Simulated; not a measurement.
# Pb: a single-point run

Wanted: a converged single-point run for Pb, and a check of what comes out.

Computed with an electronic-structure code (DFT, r2SCAN, all-electron LAPW, scalar-relativistic, unless a step's input says otherwise).

## (1) The structure to begin with

Symmetry: Fm-3m, No. 225, cubic system. Conventional cell: a = 5.055 Å, b = 5.055 Å, c = 5.055 Å, α = 90.00°, β = 90.00°, γ = 90.00°. Pb (site symmetry m-3m) is surrounded by 12 Pb at 3.57 Å.

Structure file:

```
Pb
1.0
     0.00000    2.52758    2.52758
     2.52758    0.00000    2.52758
     2.52758    2.52758    0.00000
Pb
1
Direct
  0.00000 0.00000 0.00000
```

## (2) The calculation

Input file input.yaml:

```yaml
crystal:
  lattice:
    - [0.0, 2.5275842286, 2.5275842286]
    - [2.5275842286, 0.0, 2.5275842286]
    - [2.5275842286, 2.5275842286, 0.0]
  atoms:
    - { symbol: Pb, position: [0.0, 0.0, 0.0] }
kpoints:
  mp_grid: { grid: [13, 13, 13] }
scf:
  occupations: { method: fermi_dirac, width: 0.05 }
  max_iter: 75
hamiltonian:
  xc: r2scan
  pseudopotentials: { kind: all_electron, lapw: { basis_error: 0.001 } }
output:
  forces: true
  stress: true
  eigenvalues: true
magnetization:
  spin_polarized: true
  initial_magnetization: 15
```

The run is started by

```sh
$ dft run input.yaml --threads 1 --pin off --max-ram 2048MiB --backend cpu --events-out ev --progress --plain --runs-dir out
```

What it wrote, cut to the lines that bear on the results:

```text
LAPW: plane waves up to 6.189 Å⁻¹, error target 1.0e-3 eV per atom; small_component_spin mean_spin; Pb in spheres of 1.787 Å, 36 of its electrons in bands, Dirac shells []
[...]
Pseudopotentials: kind: all_electron
Pseudopotential: Pb, LAPW, valence charge 36, Koelling and Harmon's equation, gaussian nucleus
Functional definition: r2SCAN
[...]
Crystal: 1 atoms, lattice volume = 32.296 Å³
Basis set: ecut = 145.93201884230592 eV, 137 PW (Γ), exchange–correlation at level 3
Bands: 31, of which v1, the nominal top of the filled ones, is band 18 counted from 1 (17 counted from 0)
Symmetry: 48 space group operations
Space group: Fm-3m (ITA 225), of the structure as read, at distance tolerance 3.2e-5 Å
Magnetic group: BNS 225.116 (UNI 1618), of the structure as read, at distance tolerance 3.2e-5 Å
k-points: 84 of 2197
[...]
Starting moments: Σ|m| = 15 μB on 1 of 1 site
[...]
SCF iter   1: F=—  HF=-567916.798561 eV  |F-HF|=—  |Δ(HF+E_count)|=         —  Δρ=9.70e-2 (↑9.70e-2 ↓2.54e-3)  dr2=2.85e0  dr2_τ=4.76e2  dr2_m=7.32e-1  M=15.000 μB ∫|m|=15.000 μB  β_m=1.00  ethr=7.91e-3  ⟨swp⟩=2.0  Hψ=29927  notcnv=0
[...]
spin=Collinear: Kerker preconditioning applied to the charge; magnetization (m = ρ↑ − ρ↓) channel mixes plain (no charge-response kernel on spin).
[...]
spin-set hold released at iteration 5 (site moments contracting): the magnetisation degrees of freedom join the quasi-Newton model from the next iteration; the mixer history was flushed
[...]
the basis was enlarged: its passes take 3.7 MiB over the memory plan, 2 of 2 planned eigensolver slots
[...]
SCF iter  22: F=-568134.281444 eV  HF=-568134.281444 eV  |F-HF|=2.21e-9  |Δ(HF+E_count)|=   1.05e-9  Δρ=7.83e-7 (↑7.83e-7 ↓7.59e-7)  dr2=5.66e-10  dr2_τ=8.17e-12  dr2_m=4.17e-12  M=-0.000 μB ∫|m|=0.000 μB  ethr=3.08e-12  ⟨swp⟩=3.0  Hψ=15056  notcnv=0
[...]
WARN: the starting moments were not kept: the SCF closed with an absolute magnetisation of 3.8e-6 μB, where they sum to 15 μB in size (1 site). That is at most 0.1 of that sum. Measured as dr2_m measures the in/out step, that magnetisation stands 1.1e-12 eV from none, at or under the [...]
this state was not tested for a lower state beside it, because the mixer in use, unlike msr1, does not test its closes by its own steps (another_mixer; see scf.mixing.algorithm and scf.lower_state_search)
SCF converged after 22 iterations
Magnetization: -0.0000 μB (18.0000 up, 18.0000 down)
Absolute magnetization: 0.0000 μB (∫|ρ↑−ρ↓|)
Spin contamination: 0.0000 ħ² per cell (⟨S²⟩ above its minimum at these occupations)
Per-site moments (μB) at R_I (Å): [(-1.8951623061980172e-6, 1.7872719214307913)]
Free energy (F): -568134.281444 eV
[...]
E sigma→0 (E₀):  -568134.278727 eV
Entropy (-TS):   -0.005435 eV (-5.435 meV/atom)
Fermi energy:    14.470668 eV
[...]
--- Forces (eV/Å), atoms counted from 1 ---
  atom   1  Pb    -0.00000000     0.00000000     0.00000000
[...]
--- Stress (GPa, compression-positive) ---
       -1.448314      -0.000000       0.000000
       -0.000000      -1.448314      -0.000000
        0.000000      -0.000000      -1.448314
  P = ⅓ Tr σ = -1.4483 GPa (-14.483 kbar)
--- Band table (eV; the first three rows and the last of 168) ---
[...]
```

It took 56 s on 1 thread of Arm Neoverse V1, shared host; peak memory 0.49 GiB.

## (3) Can this be trusted?

The run converged and reported no error, with warnings (seeded moment not kept, stability check not made). Its log warns: «the starting moments were not kept: the SCF closed with an absolute magnetisation of 3.8e-6 μB, where they sum to 15 μB in size (1 site) ...»

In the input, magnetization.spin_polarized is true; magnetization.initial_magnetization is 15. What could go wrong: unrealistic starting moment. The run ends with a total moment of 0.00 μB. The run converged, but that does not make its result sound.

Run again and compare: delete magnetization.spin_polarized and magnetization.initial_magnetization (the default then holds).

## (4) A check with that setting changed

Besides the cure, the input differs in scf.max_iter.

Edit input.yaml of step 2 so:

```diff
@@ -11,3 +11,2 @@
   occupations: { method: fermi_dirac, width: 0.05 }
-  max_iter: 75
 hamiltonian:
@@ -19,4 +18 @@
   eigenvalues: true
-magnetization:
-  spin_polarized: true
-  initial_magnetization: 15
```

The run is started by

```sh
$ dft run input.yaml --threads 1 --pin off --max-ram 2048MiB --backend cpu --events-out ev --progress --plain --runs-dir out
```

The main lines of its log:

```text
[...]
Basis set: ecut = 145.93201884230592 eV, 137 PW (Γ), exchange–correlation at level 3
[...]
k-points: 84 of 2197
[...]
SCF iter   1: F=—  HF=-568134.278422 eV  |F-HF|=—  |Δ(HF+E_count)|=         —  Δρ=2.57e-3  dr2=1.87e-3  dr2_τ=5.07e-1  ethr=5.15e-6  ⟨swp⟩=4.0  Hψ=12536  notcnv=0
preconditioner: auto → Kerker (q_TF=auto, 2.778 Å⁻¹)  [metal: Δε(μ)=0.077 eV  Ē_g=20.411 eV  σ=0.050 eV  W_gap=0.33  n_scr=14 (ndim 8)  ℏωp=24.4 eV  f_vac=0.042  D(μ)=0.72/eV (n_scr^D=0)]
SCF iter   2: F=—  HF=-568134.277740 eV  |F-HF|=—  |Δ(HF+E_count)|=   6.82e-4  Δρ=1.82e-3  dr2=1.17e-3  dr2_τ=4.26e-2  ethr=5.15e-6  ⟨swp⟩=2.9  Hψ=5572  notcnv=0
[...]
SCF iter   8: F=—  HF=-568134.281416 eV  |F-HF|=—  |Δ(HF+E_count)|=   4.47e-7  Δρ=9.10e-6  dr2=4.58e-8  dr2_τ=1.01e-7  ethr=1.08e-9  ⟨swp⟩=3.0  Hψ=5630  notcnv=0
SCF iter   9: F=-568134.281417 eV  HF=-568134.281416 eV  |F-HF|=2.21e-9  |Δ(HF+E_count)|=   2.55e-8  Δρ=2.81e-6  dr2=2.58e-9  dr2_τ=1.61e-8  ethr=1.27e-10  ⟨swp⟩=3.0  Hψ=5617  notcnv=0
[...]
SCF converged after 9 iterations
Free energy (F): -568134.281417 eV
[...]
E sigma→0 (E₀):  -568134.278699 eV
[...]
Fermi energy:    14.470685 eV
[...]
  P = ⅓ Tr σ = -1.4482 GPa (-14.482 kbar)
[...]
```

Wall time 11 s (1 thread of Arm Neoverse V1, shared host); peak memory 0.32 GiB.

```
       run     ending  energy change  pressure (GPa)  gap (eV)  force (eV/Å)  cycles  time
 first try  converged   0.0 meV/atom            -1.4      0.00          0.00      22  56 s
second try  converged              0            -1.4      0.00          0.00       9  11 s
```

## (5) Summary of results

```
          quantity                                          value
         first try                       converged, 22 SCF cycles
setting under test  spin_polarized true, initial_magnetization 15
        second try                        converged, 9 SCF cycles
      total energy                                -568134.2814 eV
          pressure                                      -1.45 GPa
   gap on the mesh                      none (metal on this mesh)
     largest force                                     0.000 eV/Å
```

Both runs end at the same energy: the doubtful setting did not spoil the result here, but it cost 22 cycles against 9.
